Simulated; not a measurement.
# ZrS (Fm-3m), a film clamped to a substrate

Theory: DFT r2SCAN, scalar-relativistic, plane waves, PAW. The runs took a 500 eV cutoff, a Γ-centred 20×20×20 mesh and Gaussian smearing (0.15 eV). No spin polarisation. Energies are free energies at this smearing, counted from the undisturbed cell; pressure is positive in compression.

Zero of the scan (relaxed at this level; it needn't be the usual structure):

```xyz
2
Lattice="0.0000 2.6125 2.6125 2.6125 0.0000 2.6125 2.6125 2.6125 0.0000" Properties=species:S:1:pos:R:3 pbc="T T T"
Zr    0.0000    0.0000    0.0000
S     2.6125    2.6125    2.6125
```

The cell (2 atoms, V0 = 35.66 Å³) is strained by p along both x and y and by q along z, fractional coordinates fixed. τp = (1/V0) ∂E/∂p = (σxx + σyy)(1 + p)(1 + q) and τq = (1/V0) ∂E/∂q = σzz(1 + p)², with tension positive.

```
     p q  ΔE (meV/atom)  τp (GPa)  τq (GPa)
 0.000   0.000           0.00      0.08      0.04
-0.015   0.000           9.75    -12.11     -1.37
 0.015   0.000           8.98     10.38      1.39
 0.000  -0.015           4.33     -1.26     -5.42
 0.000   0.015           3.89      1.49      4.47
```

Get the second derivatives of the energy density.

Central differences give A = ∂τp/∂p = 750 GPa (C11 + C22 + 2 C12), C = ∂τq/∂q = 329 GPa (C33) and the cross term B = ∂τq/∂p = 92 GPa (C13 + C23); ∂τp/∂q = 92 GPa must equal B, and any difference shows higher-order terms. The ions are clamped. In a cubic crystal C11 = C = 329, C12 = B/2 = 46 GPa and A should be 2(C11 + C12) = 751 GPa; the bulk modulus is (C11 + 2 C12)/3 = 140 GPa.

A film of this crystal grows with z along the normal on a substrate that imposes p. How does its thickness respond, and what does the misfit cost?

Count p and q from the stress-free cell. A free surface needs τq = 0, so q = −(B/C) p = -0.28 p. The energy density left is (A − B²/C) p²/2 = M p², with the biaxial modulus M = 362 GPa; a misfit of 1 % costs 4.03 meV/atom, against 4.17 meV/atom if the thickness were held.

At p = 0.030 the energies along q are 43.3 (q = -0.030), 33.6 (q = -0.015), 33.7 (q = 0.000), 42.1 (q = 0.015), 57.3 (q = 0.030) meV/atom.

Does the linear rule hold at this misfit?

A parabola through the lowest point and its neighbours has its minimum at q = -0.008, 32.4 meV/atom. With the stress left in the starting cell, τp0 and τq0, linear elasticity gives q = −(τq0 + Bp)/C = -0.009 and E = V0(τp0 p + τq0 q + Ap²/2 + Bpq + Cq²/2)/N = 36.5 meV/atom. The energies differ by more than a tenth, so the quadratic law fails here: the gap holds the anharmonic part, with some error from the wide steps. Cubic terms also shift the vertex of so wide a parabola.

In a metal these slopes depend on the k mesh and the smearing.

The film resists stretching along the cube axes but couples only weakly across them: C11 is 329 GPa, C12 only 46 GPa. In rocksalt the Zr–S contacts lie along these axes, so axial strain changes the lengths of strong, partly ionic p–d σ bonds, while the bonds at right angles are barely affected. The thickness therefore shrinks much less than constant volume would require, and letting it relax recovers little of the misfit energy.

At the larger tensile misfit the thickness still follows the linear rule closely, but the energy is 32.4 rather than 36.5 meV/atom. Bonds soften when stretched and stiffen when compressed as short-range repulsion grows, so an equal compressive misfit would probably cost more than the quadratic law predicts. The clamped ions do not bias these constants, because each ion sits at an inversion centre that the strains preserve. The positive C11 − C12 indicates resistance to tetragonal shear, but C44 is not probed, so full elastic stability remains open.

Run times: 25 of the runs behind this (r2SCAN single point; inputs of 2 atoms) needed 4.3 to 43 s of wall time each (median 12 s), on 1 to 2 threads of Intel Xeon 6975P-C (Granite Rapids) or Intel Xeon at 2.5 GHz (Skylake/Cascade Lake). Launch command of the longest: `dft run input.yaml --threads 1 --pin off --max-ram 2560MiB --backend cpu --events-out ev --progress --plain --runs-dir out`. The hosts were shared, so the times are rough. The program was a development build.
